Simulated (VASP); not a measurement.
Wanted: the native input for a VASP 6.6.1 run.

```yaml
Task: single point
Functional: PBE
Potentials_or_basis: VASP PAW PBE potentials, release 64 (Ni, Fe)
Cutoff: 520 eV
k_mesh: 10 × 10 × 8
Occupations: gaussian, width 0.011 eV
Spin: collinear spin, ferromagnetic start
Starting_moments: "[1.0, 3.0] μB"
Further_INCAR_settings: ALGO = Normal; EDIFF = 1e-06
```

The structure of FeNi (Tetrataenite) lies in POSCAR:

```
FeNi
1.0
    2.5330000000      0.0000000000      0.0000000000
    0.0000000000      2.5330000000      0.0000000000
    0.0000000000      0.0000000000      3.5820000000
Ni Fe
1 1
Direct
    0.5000000000      0.5000000000      0.5000000000
    0.0000000000      0.0000000000      0.0000000000
```

One way to write it, as run:

INCAR

```
ALGO     = Normal         # electronic algorithm
EDIFF    = 1E-6           # SCF threshold, eV
ENCUT    = 520            # plane-wave cutoff, eV
GGA      = PE             # functional
ISIF     = 2              # what is computed and relaxed
ISMEAR   = 0              # smearing method
ISPIN    = 2              # spin polarisation
LASPH    = True           # aspherical terms in the spheres
LCHARG   = True           # write CHGCAR
LELF     = True           # ELF
LMAXMIX  = 4              # l up to which the mixer works
LORBIT   = 11             # projections on sites
LREAL    = False          # projectors in reciprocal space
LVHAR    = True         
LWAVE    = False          # write WAVECAR
MAGMOM   = 1 3            # initial moments
NELM     = 150            # most SCF steps
PREC     = Accurate       # precision mode
SIGMA    = 0.011          # smearing width, eV
```

KPOINTS

```
k-points
0
Gamma
  10 10 8
```

Potentials or basis: VASP PAW PBE potentials, release 64 (Ni, Fe).

The run is started by

```console
$ cat potpaw_PBE.64/Ni/POTCAR potpaw_PBE.64/Fe/POTCAR > POTCAR
$ mpirun -np 1 vasp_std > vasp.out
```

It gave:

* Pressure: -2.6 GPa
* Band gap on the k mesh: none (metal or under the smearing width)
* Net moment: 3.29 μB per cell
* Site moments: Ni +0.63; Fe +2.68 μB
* Valence electrons inside the program's atomic spheres: Ni 9.33; Fe 7.12

Wall time 29 s on 1 thread of Intel(R) Xeon(R) 6975P-C (Granite Rapids), on a shared host, peak memory 0.18 GiB.
